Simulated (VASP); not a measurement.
TiAu, 2 atoms in the cell. The structure is hexagonal, space group P-6m2 (No. 187). Conventional cell: a = 2.986 Å, b = 2.986 Å, c = 4.554 Å, α = 90.00°, β = 90.00°, γ = 120.00°. Around Au (site symmetry -6m2) lie 6 Ti at 2.86 Å and 6 Au at 2.99 Å. Ti (site symmetry -6m2) has 6 Au at 2.86 Å and 6 Ti at 2.99 Å as nearest neighbours. Measurements of this composition are mostly on another form, of space group No. 51.

| Property | Result |
| --- | --- |
| Program | VASP 6.6.1 |
| Task | relaxation of cell and atoms |
| Functional | SCAN |
| Dispersion | D4 |
| Potentials or basis | VASP PAW PBE potentials, release 64 (Au, Ti_sv) |
| Cutoff | 600 eV |
| k mesh | 10 × 10 × 6 |
| Occupations | fermi-dirac, width 0.05 eV |
| Spin | no spin polarisation |
| Further INCAR settings | ALGO = Normal; EDIFF = 1e-06; IBRION = 2; EDIFFG = -0.005; NSW = 40; ISIF = 3 |

Potentials or basis: VASP PAW PBE potentials, release 64 (Au, Ti_sv).

Run with:

```console
$ cat potpaw_PBE.64/Au/POTCAR potpaw_PBE.64/Ti_sv/POTCAR > POTCAR
$ mpirun -np 1 vasp_std > vasp.out
```

Hardware: 1 thread of Intel(R) Xeon(R) Platinum 8375C CPU @ 2.90GHz (Ice Lake), on a shared host.

Question: How long does it take, and how much memory?

Answer: Wall time 26 min on 1 thread of Intel(R) Xeon(R) Platinum 8375C CPU @ 2.90GHz (Ice Lake) (shared host), peak memory 0.2 GiB. Counts: scf iterations 253, k points 56, ion steps 18.
